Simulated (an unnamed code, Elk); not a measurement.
Fitting the PBEsol energy curve of Sb

Symmetry: Fm-3m, No. 225, cubic system. The conventional cell has a = 4.742 Å, b = 4.742 Å, c = 4.742 Å, α = 90.00°, β = 90.00°, γ = 90.00°. Sb (site symmetry m-3m) has 12 Sb at 3.35 Å as nearest neighbours.

This isn't the form of Sb at room conditions, which is rhombohedral.

The cell was scaled at fixed shape and fractions and run with the unnamed code, all-electron LAPW, scalar-relativistic; PBEsol, k mesh 10 × 10 × 10 on the cell of 1 atom, fermi-dirac occupations of 0.05 eV, no spin polarisation, no spin-orbit coupling. Energies are those that the program minimises, any entropy of the smearing included. For a metal such a mesh isn't converged to the digits shown.

```csv
V (Å³/atom),energy over the lowest row (meV/atom)
25.0660,9.45
25.5994,2.32
26.1327,0.00
26.6660,1.97
27.1993,7.83
27.7326,?
28.2660,30.25
```

**Question.** Fit the third-order Birch-Murnaghan form, give V0, B0 and B′, and predict the energy left open.

**Answer.** With y = (V0/V)^(2/3), E = E0 + (9 V0 B0/16) [(y - 1)³ B′ + (y - 1)² (6 - 4y)]. Least squares through the rows shown give V0 = 26.1499 Å³/atom, E0 = -0.02 meV, B0 = 63.45 GPa (1 eV/Å³ = 160.218 GPa) and B′ = 3.35, with a largest miss of 0.03 meV. At V = 27.7326 the form with these constants gives 17.39 meV; the run gave 17.36 meV an atom. Other set-ups at this level, from all their volumes (Å³/atom, GPa): Elk, all-electron APW+lo, large basis: V0 26.153, B0 63.7.

Wall-clock times: PBEsol equation of state in the unnamed code, 22 s on one thread of Arm Neoverse V1. The hosts were shared, and the unnamed code was a development build.
